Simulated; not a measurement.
A crystal relaxed with r2SCAN has space group Fm-3m (No. 225) and a = 8.126 Å.

```json
{"atom": "Xx", "site": "8c", "x": "0.2500", "y": "0.7500", "z": "0.7500"}
{"atom": "Zn", "site": "4b", "x": "0.5000", "y": "0.0000", "z": "0.0000"}
{"atom": "W", "site": "4a", "x": "0.0000", "y": "0.0000", "z": "0.0000"}
{"atom": "O", "site": "24e", "x": "0.2372", "y": "0.0000", "z": "0.0000"}
```

r2SCAN gives an indirect gap of 3.43 eV, from K–Γ (0.40 of the way from K) to X; the least direct gap is 3.54 eV at X. HSE06 gives an indirect gap of 4.51 eV, from Γ to X; the least direct gap is 4.56 eV at X. Meshes: r2SCAN 6×6×6, HSE06 4×4×4. r2SCAN's ε∞ is 4.6 in all directions.

Task: Which element is Xx?
A. Be
B. Ba
C. Ca
D. Sr

Result: B. Xx is Ba: a 10-atom cell of Ba2ZnWO6 started from a crystallographic database. Ba has 12 O at 2.87 Å; Zn has 6 O at 2.14 Å; W has 6 O at 1.93 Å; O has 1 W at 1.93 Å and 1 Zn at 2.14 Å and 4 Ba at 2.87 Å.

No spin polarisation and no zero-point or thermal motion.

No spin-orbit coupling is included; it can move band edges with weight on the heavy atoms by tenths of an eV.

Where an edge lies off the special points, it is a point of the mesh or the k point where a search put PBE's edge or least direct gap, reused for the other functionals, whose own edges may lie a little apart.

The meshes of the hybrids are coarse, so their gaps aren't converged to the digits shown.

For a response run the program warns that the ground state's bands aren't all converged, so ε∞ carries an extra error.

Timing: 7 timed runs behind this (inputs of 10 atoms) took 5.7 to 65 s of wall time each (median 22 s), on 2 threads of AMD EPYC 7R13 (Zen 3), plus one NVIDIA H100 GPU for 3 of the runs. Of these: PBE band structure, 5.7 s on 2 threads; r2SCAN single point, 6.9 s on 2 threads; r2SCAN relaxation, 22 s on 2 threads; HSE06 single point, 65 s on one NVIDIA H100 GPU, with 2 threads. Each time covers all that its run computed. The hosts were shared with other jobs. The program was a development build.
